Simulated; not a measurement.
## 209Bi nuclear quadrupole resonance in BaBiO3

Cell: an entry of the Crystallography Open Database (COD), its atoms then relaxed with PBE in this cell.

Space group C2/m (No. 12); a = 10.6206, b = 6.1322, c = 6.1851 Å, β = 125.39°.

```
site  Wyckoff  site symmetry       x       y       z
  Ba       4i              m  0.2493  0.0000  0.7411
 Bi3       2a            2/m  0.0000  0.0000  0.0000
 Bi4       2d            2/m  0.5000  0.0000  0.5000
  O5       4i              m  0.2593  0.0000  0.1786
  O7       8j              1  0.4550  0.7564  0.6949
```

One atom of each set is listed; the run and its k-mesh use a cell of 10 atoms with edges of 6.13, 6.13, 6.19 Å.

Level of theory: DFT, PBE, plane waves and PAW, scalar-relativistic, 420 eV cutoff, Γ-centred 9×9×9 k-points, Fermi–Dirac smearing 0.05 eV.

209Bi: I = 9/2, Q = -516.0 mb (year-2017 value). Static lattice, zero field.

Task: At which frequencies do the 209Bi NQR lines lie?

Result: For I = 9/2 and η = 0 the lines are |C_Q|/24 times 1, 2, 3 and 4; η shifts the lowest up most. At large η the states mix, and weaker lines appear at sums of the main ones; lines under 5 % of the strongest are left out.

```csv
site,atoms,V_zz (10²¹ V/m²),C_Q (MHz),η,line frequencies (MHz)
Bi3,1,-1.86,23.3,0.26,"1.42, 1.83, 2.87, 3.25, 3.86"
Bi4,1,-1.62,20.2,0.03,"0.846, 1.68, 2.52, 3.36"
```

At this cell the principal stresses reach 5 GPa in size with PBE, which can matter for small gradients. Spin–orbit coupling is left out, which by the program's warning shifts gradients at and beside heavy atoms such as Bi by some per cent, and by up to a factor of two. Newer work puts Q(²⁰⁹Bi) near −420 mb, which would lower these couplings by about a fifth. With a gap of 0.18 eV under a smearing of 0.05 eV the band edges are partly filled, so small gradients can hang on the smearing and the k-mesh.

Timing: the run behind this (10 atoms in its input) took 51 s of wall time on 4 threads of AMD EPYC 9R45 (Zen 5), with a peak memory of 1.8 GiB. Launch command: `dft run input.yaml --threads 4 --pin off --max-ram 8192MiB --backend cpu --events-out ev --progress --plain --runs-dir out`. The host was shared, and the program was a development build.
